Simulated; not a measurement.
The cell is AlO2H (started from an entry of an open crystallographic database) with hydrogen sites as listed; cell and atoms were relaxed with r2SCAN+rVV10. It is orthorhombic, Cmc2_1 (No. 36); a = 2.860 Å, b = 11.984 Å, c = 3.696 Å in the conventional setting, 7.92 Å³ an atom. Around Al lie 6 O at 1.88–1.94 Å; around H lie 1 O at 0.99 Å; around O lie 4 Al at 1.88–1.94 Å; around O lie 1 H at 0.99 Å and 2 Al at 1.89 Å.

```cif
data_structure
_symmetry_space_group_name_H-M 'Cmc2_1'
_symmetry_Int_Tables_number 36
_cell_length_a 2.8595
_cell_length_b 11.9841
_cell_length_c 3.6957
_cell_angle_alpha 90.000
_cell_angle_beta 90.000
_cell_angle_gamma 90.000
_cell_volume 126.65
loop_
_atom_site_label
_atom_site_type_symbol
_atom_site_symmetry_multiplicity
_atom_site_Wyckoff_symbol
_atom_site_fract_x
_atom_site_fract_y
_atom_site_fract_z
_atom_site_occupancy
Al1 Al 4 a 0.00000 0.68112 0.22779 1
H1 H 4 a 0.50000 0.52094 0.41633 1
O1 O 4 a 0.50000 0.79108 0.22826 1
O2 O 4 a 0.50000 0.57861 0.22372 1
```

5 runs of a plane-wave code on this cell differ in the functional (and in the settings that go with it). Levels are in eV from each run's valence top; v1 is the last filled band, c1 the first empty one.

Run A, mean stress +0.4 GPa (compression positive):
```tsv
point	v5	v3	v1	c1	c2	c3
Γ	-2.28	-0.79	0.00	8.09	11.73	12.22
Y	-1.86	-1.60	0.00	9.45	10.51	12.08
C₀	-3.44	-1.79	-1.08	12.11	12.84	13.25
```

Run B, mean stress +1.0 GPa (compression positive):
```tsv
point	v5	v3	v1	c1	c2	c3
Γ	-2.17	-0.75	-0.01	6.24	9.93	10.52
Y	-1.76	-1.50	0.00	7.53	8.71	10.44
C₀	-3.27	-1.66	-1.01	10.26	10.86	11.47
```

Run C, mean stress -3.3 GPa (compression positive):
```tsv
point	v5	v3	v1	c1	c2	c3
Γ	-2.31	-0.79	-0.01	8.51	12.17	12.88
Y	-1.88	-1.61	0.00	9.81	11.09	12.76
C₀	-3.45	-1.80	-1.09	12.62	13.20	13.93
```

Run D, mean stress +0.4 GPa (compression positive):
```tsv
point	v5	v3	v1	c1	c2	c3
Γ	-2.28	-0.79	-0.01	7.34	10.97	11.44
Y	-1.86	-1.59	0.00	8.69	9.74	11.31
C₀	-3.42	-1.78	-1.07	11.35	12.08	12.47
```

Run E, mean stress -2.2 GPa (compression positive):
```tsv
point	v5	v3	v1	c1	c2	c3
Γ	-2.12	-0.76	-0.01	5.35	8.78	9.25
Y	-1.72	-1.52	0.00	6.61	7.68	9.13
C₀	-3.28	-1.64	-1.01	9.16	9.82	10.17
```

**Question.** Match the runs to LDA, r2SCAN, HSE06, PBE0, r2SCAN0.

**Answer.** A is PBE0, B is r2SCAN, C is r2SCAN0, D is HSE06, E is LDA. In order of the gap: LDA 5.35, r2SCAN 6.24, HSE06 7.34, PBE0 8.09, r2SCAN0 8.51 eV.

Spin-unpolarised throughout; all numbers are computed.

The stress of a hybrid is loosely converged in these runs.

The meshes of the hybrids are coarse, so their gaps aren't converged to the digits shown.

Cost: 8 timed runs behind this (inputs of 8 atoms) needed 8.5 s to 2 min of wall time each (median 45 s), on 4 threads of Arm Neoverse V1. Of these: LDA single point, 8.5 s; PBE band structure, 11 s; r2SCAN single point, 16 s; HSE06 single point, 82 s; PBE0 single point, 87 s; r2SCAN0 single point, 2 min. Launch command: `dft run input.yaml --threads 4 --pin off --max-ram 7372MiB --backend cpu --events-out ev --progress --plain --runs-dir out`. This isn't a like-for-like benchmark. The hosts were shared with other jobs. The program was a development build.
